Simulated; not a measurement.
A relaxation computed with an electronic-structure code, from input to last step.

```yaml
crystal:
  lattice:
    - [4.899917, 0.394346, -0.213464]
    - [0.394346, 5.807386, -0.264504]
    - [-0.213464, -0.264504, 5.938489]
  atoms:
    - { symbol: "Y", position: [0.1057143849, 0.4710515705, 0.1390709276] }
    - { symbol: "Y", position: [0.2740006204, 0.9530334516, 0.1094838854] }
    - { symbol: Si, position: [0.6125778869, 0.5438654867, 0.4166520541] }
    - { symbol: Si, position: [0.0031535895, 0.6203437591, 0.6727017912] }
    - { symbol: Si, position: [0.3161808708, 0.8151396679, 0.5825969388] }
    - { symbol: Si, position: [0.8677312255, 0.2816580653, 0.599720102] }
    - { symbol: Ru, position: [0.8125532565, 0.9072318051, 0.3851612488] }
    - { symbol: Ru, position: [0.578572242, 0.5471817198, 0.8620922017] }
    - { symbol: Ru, position: [0.7456518237, 0.9984640619, 0.8529261998] }
    - { symbol: Ru, position: [0.3594375867, 0.2353682696, 0.5506192835] }
  symmetry: { detect: false }
basis:
  ecutwfc: 420
kpoints:
  mp_grid: { grid: [3, 2, 2], shift: [0.0, 0.5, 0.5] }
hamiltonian:
  xc: pbe
scf:
  occupations: { method: gaussian, width: 0.1 }
  lower_state_search: "off"
output:
  forces: true
  stress: true
  eigenvalues: true
relax:
  adjacent_minimum: "off"
  f_tol: 0.04
  max_steps: 70
  cell: { stress_tol: 0.3 }
```

```bash
dft run input.yaml --threads 2 --pin off --max-ram 4096MiB --backend cpu --events-out ev --progress --plain --runs-dir out
```

Level of theory: DFT PBE, scalar-relativistic, plane waves, PAW.

Of 25 frames 10 are shown, positions in Å and forces in eV/Å; the SCF threshold varies from step to step. Steps run on the plane waves of an earlier cell, with a Pulay correction in the pressure. The basis is chosen afresh for the last frame, the zero of the energies, and can be on the way; energy and pressure step there, also at an unchanged geometry. Here that happened at step 20 (-21 meV/atom, 1.7 GPa); the frames before carry an error of that size. The mark taken_back stands on steps that the optimiser undid.

```xyz
10
Lattice="4.8999 0.3943 -0.2135 0.3943 5.8074 -0.2645 -0.2135 -0.2645 5.9385" Properties=species:S:1:pos:R:3:forces:R:3 pbc="T T T" step=1 free_energy_over_end_meV_per_atom=635.36 pressure_GPa=3.73
Y     0.6741    2.7405    0.6787   -0.9670   -0.4810    0.1580
Y     1.6950    5.6137    0.3396    0.9350   -0.0900   -0.9030
Si    3.1271    3.2898    2.1997   -1.1310    0.5610   -3.2070
Si    0.1165    3.4259    3.8301   -0.4810    1.3490    1.7160
Si    1.7463    4.7044    3.1766    1.1990    3.9410    0.0460
Si    4.2349    1.8193    3.3017    0.7430   -4.9560    1.5650
Ru    4.2570    5.4872    1.8739    0.7550   -0.7180    0.2440
Ru    2.8667    3.1778    4.8513   -0.3260    0.7240   -0.4500
Ru    3.8653    5.8669    4.6418    0.1800   -0.0600    0.4910
Ru    1.7365    1.3630    3.1309   -0.9080   -0.2710    0.3410
10
Lattice="4.9075 0.2359 -0.3199 0.2099 5.9950 0.0112 -0.3673 0.0152 5.6982" Properties=species:S:1:pos:R:3:forces:R:3 pbc="T T T" step=4 free_energy_over_end_meV_per_atom=317.27 pressure_GPa=1.22
Y     0.1754    2.6549    0.8459    0.0800   -0.0490    0.0400
Y     1.7837    5.7443    0.3580   -0.2250    0.4910   -0.1770
Si    2.8006    3.4521    1.9211   -0.5090    0.2070   -0.1820
Si   -0.0641    3.8245    3.9287    0.0700    0.1180    0.1870
Si    1.8276    5.2668    3.1462    0.5480   -0.4490   -0.1130
Si    3.9797    1.7831    3.3500    0.0360   -0.1540    0.0340
Ru    4.3602    5.7455    2.0161    0.1250   -0.0730    0.0500
Ru    2.3640    3.4070    4.6308   -0.1710    0.0960   -0.0460
Ru    3.7262    5.9704    4.7818   -0.0460   -0.3210    0.2310
Ru    1.4308    1.5417    3.0629    0.0920    0.1340   -0.0250
10
Lattice="5.0871 0.0518 -0.3999 0.0210 5.9275 0.1301 -0.4791 0.1476 5.5502" Properties=species:S:1:pos:R:3:forces:R:3 pbc="T T T" step=6 free_energy_over_end_meV_per_atom=281.24 pressure_GPa=0.39
Y    -0.0689    2.6596    0.9505    0.1590    0.1710   -0.2180
Y     1.6752    5.9068    0.3298    0.0430   -0.0150   -0.2910
Si    2.6473    3.3441    1.7030   -0.1770    0.0670   -0.2490
Si   -0.2147    3.9078    3.9304    0.0710   -0.0760    0.2890
Si    1.9026    5.1248    3.0707   -0.1440    0.0070    0.1310
Si    3.9810    1.6892    3.2669    0.1120   -0.1040    0.1410
Ru    4.4325    5.6250    1.9876    0.0320   -0.0660   -0.0720
Ru    2.0044    3.3329    4.7229    0.0320   -0.0940   -0.0680
Ru    3.6480    5.7021    4.7692   -0.2280   -0.0030    0.0930
Ru    1.4336    1.4916    2.9292    0.1010    0.1140    0.2430
10
Lattice="5.2015 -0.2126 -0.7125 -0.2620 5.8122 0.0162 -0.8405 0.0738 5.6042" Properties=species:S:1:pos:R:3:forces:R:3 pbc="T T T" step=9 free_energy_over_end_meV_per_atom=191.82 pressure_GPa=0.49
Y    -0.2719    2.6870    1.0373   -0.2020   -0.4510    0.0630
Y     1.4394    5.8526    0.0237    0.0540    0.0170    0.5190
Si    2.4578    3.2116    1.3369   -0.2070    0.5040   -0.2050
Si   -0.8574    3.8583    4.0481   -0.2470    0.1720   -0.2880
Si    1.2528    4.7555    2.8238    0.3140   -0.2200    0.0140
Si    4.0555    1.2457    3.0391    0.5570    0.2310    0.4380
Ru    4.1911    5.2210    1.6123   -0.2320   -0.0840   -0.1880
Ru    1.2952    3.0141    4.5606   -0.7100    0.0460   -0.4100
Ru    3.0654    5.2628    4.4853    0.0000   -0.2140   -0.2600
Ru    1.6759    1.3223    2.7843    0.6730   -0.0010    0.3160
10
Lattice="5.1872 -0.3969 -0.6561 -0.4928 5.8852 -0.0391 -0.7609 0.0125 5.5057" Properties=species:S:1:pos:R:3:forces:R:3 pbc="T T T" step=12 free_energy_over_end_meV_per_atom=97.75 pressure_GPa=1.86 taken_back
Y    -0.5081    2.4735    0.9730   -0.3700    0.7780    0.4850
Y     1.2003    5.9249    0.1967    0.3590   -0.1370   -0.6800
Si    2.2145    3.2371    1.1541    0.3810    0.1970    0.4520
Si   -1.1676    3.9375    3.8371   -0.4200   -1.1800   -0.0110
Si    1.1378    4.6981    2.7875   -0.4350    0.4530   -0.2510
Si    4.4038    1.0341    3.1127    0.7000   -0.6690    0.0700
Ru    3.9945    5.0993    1.4981    0.0550    0.3450    0.1790
Ru    0.8500    3.0080    4.4250    0.9970   -0.8860   -0.8700
Ru    2.9277    5.0966    4.3666   -0.7530    0.4550    0.5710
Ru    2.1244    1.2088    2.8024   -0.5130    0.6430    0.0540
10
Lattice="5.1640 -0.4689 -0.6532 -0.5783 5.8560 -0.0468 -0.7502 0.0106 5.5545" Properties=species:S:1:pos:R:3:forces:R:3 pbc="T T T" step=14 free_energy_over_end_meV_per_atom=45.71 pressure_GPa=0.06
Y    -0.5409    2.5356    1.0385    0.0210    0.1800    0.2090
Y     1.1422    5.8542    0.1472   -0.0130    0.0940   -0.2570
Si    2.1566    3.2312    1.1592    0.0780   -0.0400   -0.1230
Si   -1.2790    3.8106    3.8935   -0.3700   -0.5830   -0.0370
Si    0.9914    4.7030    2.7814   -0.0890    0.1520   -0.0230
Si    4.4158    0.8769    3.1851    0.0410   -0.0500    0.0090
Ru    3.8962    4.9921    1.5383    0.0040    0.0520    0.0070
Ru    0.8862    2.9251    4.3773    0.2330   -0.0270   -0.0290
Ru    2.7978    5.0089    4.4274   -0.0580    0.1500    0.2390
Ru    2.1140    1.2467    2.8218    0.1510    0.0720    0.0050
10
Lattice="5.0777 -0.4814 -0.5040 -0.6103 5.9394 0.0555 -0.5739 0.0986 5.5105" Properties=species:S:1:pos:R:3:forces:R:3 pbc="T T T" step=17 free_energy_over_end_meV_per_atom=30.55 pressure_GPa=0.05
Y    -0.4565    2.6002    1.1983    0.0490   -0.0400    0.0470
Y     1.1171    5.9992    0.2084    0.0130    0.0410    0.0980
Si    2.1872    3.4343    1.1729   -0.0010   -0.1960    0.0550
Si   -1.3795    3.7564    3.9151    0.0190   -0.0230    0.0020
Si    1.0552    4.8560    2.8507   -0.0190    0.0480   -0.0470
Si    4.4737    0.9304    3.4001   -0.0190    0.0140   -0.0550
Ru    3.8300    5.1127    1.8564    0.1460    0.0670    0.1150
Ru    0.9637    3.0772    4.4048   -0.0850    0.0260   -0.1020
Ru    2.8834    5.0621    4.6875   -0.1350    0.0140   -0.2240
Ru    2.2097    1.2841    2.7979    0.0310    0.0490    0.1120
10
Lattice="5.1028 -0.4892 -0.5049 -0.6169 5.9306 0.0516 -0.5761 0.0947 5.4948" Properties=species:S:1:pos:R:3:forces:R:3 pbc="T T T" step=20 free_energy_over_end_meV_per_atom=8.49 pressure_GPa=1.78
Y    -0.4591    2.5919    1.1914    0.0140    0.0220    0.0000
Y     1.1205    5.9957    0.2114   -0.0360   -0.0160    0.0090
Si    2.1962    3.3959    1.1777    0.0070    0.0000    0.0140
Si   -1.3757    3.7524    3.9039    0.0000    0.0020   -0.0090
Si    1.0513    4.8500    2.8324   -0.0040    0.0010    0.0120
Si    4.4960    0.9166    3.3822   -0.0120   -0.0080   -0.0090
Ru    3.8576    5.0940    1.8380    0.0000    0.0330    0.0110
Ru    0.9546    3.0718    4.3851   -0.0010    0.0070    0.0050
Ru    2.8790    5.0484    4.6480    0.0240   -0.0180   -0.0020
Ru    2.2271    1.2834    2.8116    0.0090   -0.0230   -0.0310
10
Lattice="5.2838 -0.6299 -0.6240 -0.7625 5.9302 0.0544 -0.7242 0.1106 5.4439" Properties=species:S:1:pos:R:3:forces:R:3 pbc="T T T" step=22 free_energy_over_end_meV_per_atom=1.52 pressure_GPa=0.10
Y    -0.5600    2.6189    1.1861    0.0270    0.0160   -0.1020
Y     1.0175    5.9292    0.1169   -0.0730    0.0430   -0.0260
Si    2.1782    3.2961    1.1359   -0.1700    0.0120    0.0610
Si   -1.4923    3.8332    3.9069   -0.0380   -0.1470   -0.0200
Si    0.8996    4.8108    2.7630    0.0030   -0.0550    0.0200
Si    4.4271    0.7753    3.2377    0.0380    0.1050    0.0810
Ru    3.9136    4.9783    1.6796    0.0050   -0.1760    0.0460
Ru    0.7988    2.9991    4.2923   -0.0860    0.0700   -0.0090
Ru    2.7288    4.9124    4.5411    0.2210    0.0930   -0.0360
Ru    2.1892    1.2691    2.7202    0.0750    0.0400   -0.0170
10
Lattice="5.2804 -0.6077 -0.6177 -0.7356 5.9120 0.0498 -0.7166 0.1060 5.4587" Properties=species:S:1:pos:R:3:forces:R:3 pbc="T T T" step=25 free_energy_over_end_meV_per_atom=0.00 pressure_GPa=0.06
Y    -0.5594    2.6136    1.1727    0.0040    0.0110    0.0020
Y     1.0489    5.9256    0.1215   -0.0110   -0.0090   -0.0110
Si    2.1694    3.2913    1.1483   -0.0020    0.0020    0.0060
Si   -1.4905    3.7991    3.9086   -0.0100   -0.0100   -0.0030
Si    0.9283    4.8007    2.7741    0.0040   -0.0040   -0.0200
Si    4.4606    0.7949    3.2476   -0.0010    0.0160    0.0010
Ru    3.9292    4.9603    1.6900   -0.0040    0.0050   -0.0090
Ru    0.8165    3.0081    4.3092    0.0130   -0.0110    0.0090
Ru    2.7787    4.9257    4.5515    0.0020    0.0030    0.0170
Ru    2.2134    1.2669    2.7335    0.0050   -0.0020    0.0080
```

It took 60 s on 2 threads of Intel(R) Xeon(R) 6975P-C (Granite Rapids), with other jobs on the host, peak memory 0.51 GiB.

The k mesh is coarse.